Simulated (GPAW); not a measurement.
Runs of GPAW 26.7.0 on Ti2Co. The structure is cubic, space group Fd-3m (No. 227). The conventional cell has a = 6.730 Å, b = 6.730 Å, c = 6.730 Å, α = 90.00°, β = 90.00°, γ = 90.00°. Around Co (site symmetry -43m) lie 12 Ti at 2.79 Å and 4 Co at 2.91 Å. Around Ti (site symmetry -3m) lie 6 Ti at 2.38 Å. 

```csv
task,level,U,cell,k mesh,optimizer,fmax,max steps,convergence,band path,gap on the mesh (eV),pressure (GPa),moment (μB),relaxed volume (Å³/atom)
single point,PBEsol,-,as given,7 × 7 × 7,-,-,-,-,-,none,(b),(d),-
relaxation of cell and atoms,PBEsol,-,relaxed,5 × 5 × 5,BFGS,0.02 eV/Å,60,density=1e-05 forces=0.0001,-,none,0.1,1.86,(a)
band structure,PBEsol+U,Co d U = 3 eV,as given,5 × 5 × 5,-,-,-,-,"GXWKGLUWLK,UX",-,22.9,2.87,-
band structure,PBEsol,-,as given,5 × 5 × 5,-,-,-,-,"GXWKGLUWLK,UX",-,16.3,(c),-
relaxation of cell and atoms,PBEsol+D3,-,relaxed,5 × 5 × 5,BFGS,0.02 eV/Å,60,density=1e-05 forces=0.0001,-,none,0.0,1.72,13.52
band structure,PBEsol+U,Co d U = 1 eV,as given,5 × 5 × 5,-,-,-,-,"GXWKGLUWLK,UX",-,17.9,1.90,-
band structure,PBEsol+U,Co d U = 2 eV,as given,5 × 5 × 5,-,-,-,-,"GXWKGLUWLK,UX",-,20.3,2.47,-
relaxation of cell and atoms,PBEsol+D3(BJ),-,relaxed,5 × 5 × 5,BFGS,0.02 eV/Å,60,density=1e-05 forces=0.0001,-,none,0.0,1.68,13.41
```

Alike in all rows: potentials or basis PAW data sets generated in the run's folder for this functional, pw; spin collinear, ferromagnetic start; cutoff (eV) 600; smearing fermi-dirac 0.05 eV.

Question: Estimate the missing entries.

Answer: (a) 14.11; (b) 16.0; (c) 1.36; (d) 0.91.

Caveats: each step starts from the last one's moments, so a moment once lost doesn't come back (some runs); the real-space grid changes only in steps as the cell moves (some runs); the U is typed as a test and isn't derived for this compound (some runs); pairwise dispersion overbinds metals, which lowers pressure and volume (some runs); so large a pressure means that the cell lies far from this level's equilibrium, or that cutoff or potentials fall short (some runs).

A k mesh can miss the band edges.

A gap of «none» marks a metal or a gap under the smearing width.

Not every run made on this cell is shown here.

Wall time of the runs with 6 atoms in the input: PBEsol single point, 5 min; PBEsol+U band structure (3 runs), 10 to 11 min each; PBEsol+D3 cell relaxation, 10 min; PBEsol band structure, 11 min; PBEsol+D3(BJ) cell relaxation, 11 min; PBEsol cell relaxation, 12 min. They ran on one thread of various Arm Neoverse and Intel Xeon processors. This isn't a like-for-like benchmark. The hosts were shared, so the times are rough.
